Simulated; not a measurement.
**How much do the gradients of AgIO₃ depend on the method?**

Cell: a Materials Project structure (computed, not necessarily an observed phase), atoms as given.

Space group Pnma (No. 62); a = 6.6458, b = 8.4451, c = 5.9151 Å.

```csv
site,Wyckoff,site symmetry,x,y,z
Ag,4b,-1,0.5000,0.0000,0.0000
I,4c,.m.,0.0182,0.2500,0.0121
O9,8d,1,0.1667,0.0855,0.1329
O11,4c,.m.,0.3983,0.7500,0.2150
```

One atom of each set is listed.

First run. Computed with an electronic-structure code: DFT, PBE, plane waves and PAW, scalar-relativistic, 420 eV cutoff, Γ-centred 3×3×4 k-points, Fermi–Dirac smearing 0.02 eV.

```csv
site,V_zz (10²¹ V/m²),η
Ag,2.51,0.24
I,-47.9,0.01
O9,13.73,0.35
O11,14.13,0.31
```

Second run. The same atoms and settings, except that the functional is r2SCAN and the cutoff is 500 eV.

**Question.** What does the second run give?

**Answer.** 

```tsv
site	V_zz	η	change of V_zz
Ag	3.01	0.34	+0.50
I	-50.2	0.01	-2.30
O9	14.61	0.30	+0.88
O11	14.96	0.28	+0.83
```

The largest change of V_zz is on I, from -47.9 to -50.2. In per cent, |V_zz| changes by +20 on Ag, +5 on I, +6 on O (all sites that start above 0.5).

Without spin–orbit coupling the gradients at and beside I can be off by some per cent, at some sites by more.
For the second run: At this cell the principal stresses reach 5 GPa in size with r2SCAN, which can matter for small gradients. The largest force is 0.9 eV/Å, so the atoms aren't at the calculated equilibrium and relaxing them would move these values. With these PAW files V_zz is typically within 2 to 3 % of all-electron values, but misses above 10 % occur on I.

Timing: of two timed runs behind this (inputs of 20 atoms), the shorter took 50 s of wall time and the longer 97 s, on one thread of Arm Neoverse V2. Launch command: `dft run input.yaml --threads 1 --pin off --max-ram 2560MiB --backend cpu --events-out ev --progress --plain --runs-dir out`. The hosts were shared, and the program was a development build.
